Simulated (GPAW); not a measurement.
Runs of GPAW 26.7.0 on NbRu. Symmetry: Pm-3m, No. 221, cubic system. Conventional cell: a = 3.184 Å, b = 3.184 Å, c = 3.184 Å, α = 90.00°, β = 90.00°, γ = 90.00°. Ru (site symmetry m-3m) has 8 Nb at 2.76 Å as nearest neighbours. Around Nb (site symmetry m-3m) lie 8 Ru at 2.76 Å. 

```csv
task,level,potentials or basis,cutoff (eV),fermi k mesh,series job,gap on the mesh (eV),pressure (GPa)
Fermi surface,RPBE,"the program's PAW data sets (release 1.2.1) made for this functional, pw",510,12 × 12 × 12,-,none,(a)
Fermi surface,revPBE,"the program's PAW data sets (release 1.2.1) made for this functional, pw",510,12 × 12 × 12,-,none,-0.5
Fermi surface,r2SCAN,"GPAW PAW data sets (gpaw-data 1.2.1), pw",510,12 × 12 × 12,-,none,(b)
Fermi surface,WC,"PAW data sets generated in the run's folder for this functional, pw",510,12 × 12 × 12,-,none,-9.3
Fermi surface,PBE,"GPAW PAW data sets (gpaw-data 1.2.1), pw",510,12 × 12 × 12,-,none,-3.1
Fermi surface,AM05,"PAW data sets generated in the run's folder for this functional, pw",510,12 × 12 × 12,-,none,-11.6
```

Alike in all rows: no spin polarisation; cell as given; k mesh 8 × 8 × 8; smearing fermi-dirac 0.05 eV.

**Question.** Fill in the values left out.

**Answer.** (a) 0.6; (b) -5.0.

Caveats: the cutoff is short for stress and forces, so pressures can be off by a GPa or more; the PAW data sets were made with another functional, which shifts forces and pressure a little (some runs).

A k mesh can miss the band edges, and the runs leave out spin-orbit coupling on Nb, Ru.

A gap of «none» marks a metal or a gap under the smearing width.

Timing: 6 timed runs behind this took 32 to 97 s of wall time each (median 34 s), on one thread of Arm Neoverse V2. The hosts were shared with other jobs, which can slow a run.
